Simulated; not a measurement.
Runs of the program on Mn. The structure is hexagonal, space group P6_3/mmc (No. 194). The conventional cell has a = 2.484 Å, b = 2.484 Å, c = 4.026 Å, α = 90.00°, β = 90.00°, γ = 120.00°. Around Mn (site symmetry -6m2) lie 12 Mn at 2.47 to 2.48 Å. This isn't the form of Mn at room conditions, which is a 58-atom cubic cell.

```tsv
task	level	cutoff (eV)	points for each segment of the path	gap on the mesh (eV)	pressure (GPa)	moment (μB)
band structure	HSE03	420	4	none	80.4	7.02
band structure	HSEsol	420	4	none	-25.3	(a)
single point	r2SCAN50	500	-	none	63.8	4.15
single point	r2SCANh	500	-	none	65.8	6.47
```

Alike in all rows: potentials or basis built-in PAW; spin collinear, ferromagnetic start; cell as given; k mesh 6 × 6 × 4; smearing fermi-dirac 0.05 eV; the mesh is coarse, so values aren't converged.

**Question.** Fill in the values left out.

**Answer.** (a) 0.10.

Caveats: all runs use coarse meshes; the magnetic or orbital state may not be the lowest; the PAW data sets come from PBE, with cores solved anew for the run's functional, which leaves a small shift of forces and pressure; the thresholds are loose for stress; the pressure on the cell as given is tens of GPa (some runs); so large a pressure means that the cell lies far from this level's equilibrium, or that cutoff or potentials fall short (some runs); the moment fell far below its start of 4 μB, so a state of higher moment may lie lower in energy (some runs); the starting moments weren't kept (some runs).

A gap of «none» marks a metal or a gap under the smearing width.

Timing: 4 timed runs behind this (inputs of 2 atoms) took 83 s to 4.5 min of wall time each, on 2 threads of AMD EPYC 7R13 (Zen 3) or Arm Neoverse V1, plus one NVIDIA H100 GPU for 3 of the runs. Among them: HSE03 band structure, 83 s on one NVIDIA H100 GPU, with 2 threads; r2SCAN50 single point, 4.5 min on one NVIDIA H100 GPU, with 2 threads. Each time covers all that its run computed. The hosts were shared, so the times are rough. The program was a development build.
